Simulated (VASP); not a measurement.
SrBi3, 4 atoms in the cell. The structure is cubic, space group Pm-3m (No. 221). Conventional cell: a = 4.992 Å, b = 4.992 Å, c = 4.992 Å, α = 90.00°, β = 90.00°, γ = 90.00°. Sr (site symmetry m-3m) has 12 Bi at 3.53 Å as nearest neighbours. Around Bi (site symmetry 4/mmm) lie 4 Sr at 3.53 Å and 8 Bi at 3.53 Å. The cell is a database's computed one.

```yaml
Program: VASP 6.6.1
Task: single point
Functional: PBE
Dispersion: D3(BJ)
Potentials_or_basis: VASP PAW PBE potentials, release 64 (Sr_sv, Bi_d)
Cutoff: 520 eV
k_mesh: 10 × 10 × 10
Occupations: gaussian, width 0.1 eV
Spin: no spin polarisation
Dipole_correction: no
Further_INCAR_settings: ALGO = Fast; EDIFF = 1e-06; NBANDS = 36
```

Potentials or basis: VASP PAW PBE potentials, release 64 (Sr_sv, Bi_d).

The run is started by

```bash
$ cat potpaw_PBE.64/Sr_sv/POTCAR potpaw_PBE.64/Bi_d/POTCAR > POTCAR
$ mpirun -np 1 vasp_std > vasp.out
```

Hardware: 1 thread of Intel(R) Xeon(R) Platinum 8375C CPU @ 2.90GHz (Ice Lake) (shared host).

Estimate the wall time of this run.

It took 6.3 min on 1 thread of Intel(R) Xeon(R) Platinum 8375C CPU @ 2.90GHz (Ice Lake), with other jobs on the host, peak memory 0.39 GiB. Counts: scf iterations 25, k points 56.
